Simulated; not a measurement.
## Cr: elastic constants with LDA

Crystal: Cr.

```xyz
1
Lattice="-1.4844 1.4844 1.4844 1.4844 -1.4844 1.4844 1.4844 1.4844 -1.4844" Properties=species:S:1:pos:R:3 pbc="T T T"
Cr    0.0000    0.0000    0.0000
```

```yaml
Program: an electronic-structure code
Task: elastic constants
Functional: LDA
Potentials_or_basis: all-electron LAPW, scalar-relativistic
Cutoff: 297 eV (chosen from the basis error)
Basis_error_allowed: 0.001 eV/atom
k_mesh: 9 × 9 × 9
Occupations: fermi-dirac, width 0.05 eV
Spin: collinear spin, ferromagnetic start
Starting_moments: "[3.0] μB"
```

- Pressure: -38.0 GPa
- Band gap on the k mesh: none (metal or under the smearing width)
- Net moment: 0.00 μB per cell
- Absolute moment: 0.00 μB per cell
- Elastic constants C11, C12, C44: 287, 37, 46 GPa
- Voigt bulk modulus: 120 GPa

Levels at points of the mesh, in eV from the Fermi level:
Spin up:
```
           k point  band 3  band 4  band 5  band 6  band 7  band 8  band 9  band 10  band 11
(0.00, 0.00, 0.00)  -42.50  -42.50   -7.38   -0.78   -0.78   -0.78    0.92     0.92    21.38
```
Spin down:
```tsv
k point	band 3	band 4	band 5	band 6	band 7	band 8	band 9	band 10	band 11
(0.00, 0.00, 0.00)	-42.50	-42.50	-7.38	-0.78	-0.78	-0.78	0.92	0.92	21.38
```

Elastic tensor in Voigt notation (GPa, in the Cartesian axes of the cell as first typed):
```
287  37  37   0   0   0
 37 287  37   0   0   0
 37  37 287   0   0   0
  0   0   0  46   0   0
  0   0   0   0  46   0
  0   0   0   0   0  46
```

Wall time 23 s on 2 threads of Arm Neoverse V1 (shared host), peak memory 0.38 GiB.

Caveat: the k mesh is thin for a metal, which can move the energy by tens of meV per atom; a metal's response needs a denser mesh; the cell is more than 3 GPa from zero pressure, which shifts response properties; the starting moments collapsed, and a magnetic state may lie lower; the pressure on the cell as given is tens of GPa; the program listed the state as in doubt; elastic constants of metals need much finer meshes, so these are rough.
